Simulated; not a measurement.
The system is MnAs.

```
As Mn
1.0
     3.71000    0.00000    0.00000
    -1.85500    3.21295    0.00000
     0.00000    0.00000    5.69100
As Mn
2 2
Cartesian
  1.8550 1.0710 4.2683
  0.0000 2.1420 1.4227
  0.0000 0.0000 2.8455
  0.0000 0.0000 0.0000
```

- Program: an electronic-structure code
- Task: relaxation of cell and atoms
- Functional: PBEsol
- Dispersion: D4
- Potentials or basis: built-in PAW
- Cutoff: 420 eV (not typed: the program's choice for these potentials)
- k mesh: 8 × 8 × 5
- Occupations: fermi-dirac, width 0.05 eV
- Spin: collinear spin, ferromagnetic start
- Starting moments: [0.0, 0.0, 4.0, 4.0] μB

At the start: volume 16.96 Å³/atom.

Problem. Where does the relaxation end?

Solution. It ends after 7 steps and the volume is 14.34 Å³/atom (-15.4 %); space group P6_3/mmc (No. 194, to 0.05 Å); moment 4.56 μB per cell.

The path:
| step | energy change (eV) | largest force (eV/Å) | volume (Å³) |
| --- | --- | --- | --- |
| 1 | 0.0000 | 0.0000 | 67.84 |
| 2 | -0.3582 | 0.0000 | 61.53 |
| 3 | -0.3882 | 0.0000 | 54.47 |
| 4 | -0.4427 | 0.0000 | 57.90 |
| 5 | -0.4447 | 0.0000 | 57.37 |
| 6 | -0.4447 | 0.0000 | 57.37 |
| 7 | -0.4426 | 0.0000 | 57.37 |

Final structure:
```
As Mn
1.0
     3.53554    0.00000    0.00000
    -1.76777    3.06186    0.00000
     0.00000    0.00000    5.29915
As Mn
2 2
Direct
  0.66667 0.33333 0.75000
  0.33333 0.66667 0.25000
  0.00000 0.00000 0.50000
  0.00000 0.00000 0.00000
```

Caveat: the volume moved by over 15 %; the plane-wave basis is chosen anew once the cell has moved, so the energies of steps on either side of that aren't comparable; the volume moved by -15 % from the deposited cell, more than functionals usually miss; only a ferromagnetic start was run, and an antiferromagnetic order may lie lower in energy; pairwise dispersion overbinds metals, which lowers pressure and volume; the PAW data sets come from PBE, with cores solved anew for the run's functional, which leaves a small shift of forces and pressure.

The PBEsol+D4 cell relaxation behind this (4 atoms in its input) took 41 s (wall time) on 2 threads of Intel Xeon Platinum 8175M (Skylake/Cascade Lake), with a peak memory of 0.5 GiB. Command: `dft run input.yaml --threads 2 --pin off --max-ram 5632MiB --backend cpu --events-out ev --progress --plain --runs-dir out`. The host was shared, so the time is rough. The program was a development build.
